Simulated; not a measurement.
Input and command of a plane-wave DFT calculation:

```yaml
crystal:
  lattice:
    - [3.4646863107, 0.0, 0.0]
    - [-1.7323431553, 3.0005063612, 0.0]
    - [0.0, 0.0, 13.6053682877]
  atoms:
    - { symbol: Te, position: [0.3333333333, 0.6666666667, 0.3828213766] }
    - { symbol: Te, position: [0.6666666667, 0.3333333333, 0.6171786234] }
    - { symbol: Te, position: [0.6666666667, 0.3333333333, 0.8828213766] }
    - { symbol: Te, position: [0.3333333333, 0.6666666667, 0.1171786234] }
    - { symbol: W, position: [0.3333333333, 0.6666666667, 0.75] }
    - { symbol: W, position: [0.6666666667, 0.3333333333, 0.25] }
basis:
  ecutwfc: 420
kpoints:
  mp_grid: { grid: [12, 12, 2] }
hamiltonian:
  xc: pbe
  dispersion: d3bj
scf:
  occupations: { method: gaussian, width: 0.02 }
output:
  forces: true
  stress: true
  eigenvalues: true
relax:
  adjacent_minimum: "off"
  f_tol: 0.01
  max_steps: 30
  cell: { stress_tol: 0.1, fix: [volume] }
```

```bash
dft run input.yaml --threads 1 --pin off --max-ram 2560MiB --backend cpu --events-out ev --progress --plain --runs-dir out
```

Processor: Arm Neoverse V2, 1 thread, on a host shared with other jobs.

Q: Estimate time, memory and problem size.

A: About 91 s on 1 thread of Arm Neoverse V2, with other jobs on the host, peak memory 0.54 GiB. It solves 56 bands at 38 k points (the mesh reduced by the symmetry that the task leaves, which can be less than the crystal's) with about 2775 plane waves, in 41 SCF iterations over 6 ionic steps.
